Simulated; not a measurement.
The system is In2Au.

```
CELL_PARAMETERS angstrom
0.00000 3.25100 3.25100
3.25100 0.00000 3.25100
3.25100 3.25100 0.00000
ATOMIC_POSITIONS crystal
Au 0.00000 0.00000 0.00000
In 0.75000 0.75000 0.75000
In 0.25000 0.25000 0.25000
```

```yaml
Program: an electronic-structure code
Task: relaxation of cell and atoms
Functional: RPBE
Potentials_or_basis: built-in PAW
Cutoff: "420 eV (not typed: the program's choice for these potentials)"
k_mesh: 7 × 7 × 7
Occupations: fermi-dirac, width 0.05 eV
Spin: no spin polarisation
```

At the start: volume 22.91 Å³/atom.

Q: Where does the relaxation end?

A: It ends after 5 steps and the volume is 26.17 Å³/atom (+14.3 %); space group Fm-3m (No. 225, to 0.05 Å).

The path:
```csv
step,energy change (eV),largest force (eV/Å),volume (Å³)
1,0.0000,0.0000,68.72
2,-0.2241,0.0000,79.27
3,-0.2253,0.0000,78.67
4,-0.2254,0.0000,78.51
5,-0.2284,0.0000,78.51
```

Final structure:
```
CELL_PARAMETERS angstrom
0.00000 3.39864 3.39864
3.39864 0.00000 3.39864
3.39864 3.39864 0.00000
ATOMIC_POSITIONS crystal
Au 0.00000 0.00000 0.00000
In 0.75000 0.75000 0.75000
In 0.25000 0.25000 0.25000
```

Caveat: the plane-wave basis is chosen anew once the cell has moved, so the energies of steps on either side of that aren't comparable; the volume moved by +14 % from the deposited cell, more than functionals usually miss; the PAW data sets come from PBE, with cores solved anew for the run's functional, which leaves a small shift of forces and pressure.

Run time: the RPBE cell relaxation behind this (3 atoms in its input) needed 3.1 s of wall time on 2 threads of Intel Xeon 6975P-C (Granite Rapids), with a peak memory of 0.43 GiB. The command was `dft run input.yaml --threads 2 --pin off --max-ram 5632MiB --backend cpu --events-out ev --progress --plain --runs-dir out`. The host was shared with other jobs. The program was a development build.
